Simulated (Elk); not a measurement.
Input of an Elk 11.2.3 (patched build) run:

The input elk.in:

```
tasks
  0
  21

xctype
  100 208 12

rgkmax
  8.0

gmaxvr
  14.0

lmaxapw
  9

lmaxo
  8

nrmtscf
  1.5

nempty
  8

epsengy
  1e-05

maxscl
  80

stype
  3

swidth
  0.001837466

metagga
  .true.

plot1d
  10 80
  0.0 0.0 0.0
  0.5 0.0 0.5
  0.5 0.25 0.75
  0.375 0.375 0.75
  0.0 0.0 0.0
  0.5 0.5 0.5
  0.625 0.25 0.625
  0.5 0.25 0.75
  0.5 0.5 0.5
  0.375 0.375 0.75

sppath
  './'

avec
  0.00000000000 4.67710995297 4.67710995297
  4.67710995297 0.00000000000 4.67710995297
  4.67710995297 4.67710995297 0.00000000000

atoms
  1
  'Pb.in'
  1
  0.0000000000 0.0000000000 0.0000000000   0.000 0.000 0.000

ngridk
  9 9 9
```

File Pb.in:

```
 'Pb'                                       : spsymb
 'lead'                                     : spname
  -82.0000                                  : spzn
   377702.4943                              : spmass
  0.220863E-06    2.8000    53.2955    700    : rminsp, rmt, rmaxsp, nrmt
  24                                        : nstsp
   1   0   1   2.00000  T                   : nsp, lsp, ksp, occsp, spcore
   2   0   1   2.00000  T
   2   1   1   2.00000  T
   2   1   2   4.00000  T
   3   0   1   2.00000  T
   3   1   1   2.00000  T
   3   1   2   4.00000  T
   3   2   2   4.00000  T
   3   2   3   6.00000  T
   4   0   1   2.00000  T
   4   1   1   2.00000  T
   4   1   2   4.00000  T
   4   2   2   4.00000  T
   4   2   3   6.00000  T
   4   3   3   6.00000  T
   4   3   4   8.00000  T
   5   0   1   2.00000  T
   5   1   1   2.00000  T
   5   1   2   4.00000  T
   5   2   2   4.00000  F
   5   2   3   6.00000  F
   6   0   1   2.00000  F
   6   1   1   1.00000  F
   6   1   2   1.00000  F
   1                                        : apword
    0.1500   0  F                           : apwe0, apwdm, apwve
   0                                        : nlx
   5                                        : nlorb
   0   2                                    : lorbl, lorbord
    0.1500   0  F                           : lorbe0, lorbdm, lorbve
    0.1500   1  F
   1   2                                    : lorbl, lorbord
    0.1500   0  F                           : lorbe0, lorbdm, lorbve
    0.1500   1  F
   2   2                                    : lorbl, lorbord
    0.1500   0  F                           : lorbe0, lorbdm, lorbve
    0.1500   1  F
   2   2                                    : lorbl, lorbord
    0.1500   0  F                           : lorbe0, lorbdm, lorbve
   -0.7322   0  T
   0   2                                    : lorbl, lorbord
    0.1500   0  F                           : lorbe0, lorbdm, lorbve
   -0.4439   0  T
```

Potentials or basis: APW+lo.

Launch:

```bash
$ OMP_NUM_THREADS=4 elk
```

What does it give for the band gap along the path?

None (metal or under the smearing width).

Predict the density of states at the Fermi level.

0.40 states/eV per cell.

Levels at the corners of the path, in eV from the Fermi level:
| point | band 5 | band 6 | band 7 | band 8 | band 9 | band 10 |
| --- | --- | --- | --- | --- | --- | --- |
| Γ | -17.35 | -11.61 | 7.60 | 7.60 | 7.60 | 10.37 |
| X | -17.20 | -6.59 | -3.12 | 2.21 | 2.21 | 5.57 |
| W | -17.19 | -6.48 | -1.23 | -1.23 | 0.43 | 11.12 |
| K | -17.23 | -6.68 | -2.13 | -1.07 | 3.14 | 6.65 |
| Γ | -17.35 | -11.61 | 7.60 | 7.60 | 7.60 | 10.37 |
| L | -17.23 | -8.01 | -4.03 | 5.75 | 5.75 | 9.59 |
| U | -17.23 | -6.68 | -2.13 | -1.07 | 3.14 | 6.65 |
| W | -17.19 | -6.48 | -1.23 | -1.23 | 0.43 | 11.12 |
| L | -17.23 | -8.01 | -4.03 | 5.75 | 5.75 | 9.59 |
| K | -17.23 | -6.68 | -2.13 | -1.07 | 3.14 | 6.65 |

Caveat: this is a model potential without an energy functional, so only levels have meaning; spin-orbit coupling is left out, which moves the levels of the heavy elements; some core charge leaks from the spheres.

The TB-mBJ band structure behind this needed 95 s of wall time on 4 threads of Arm Neoverse V1. The host was shared with other jobs.
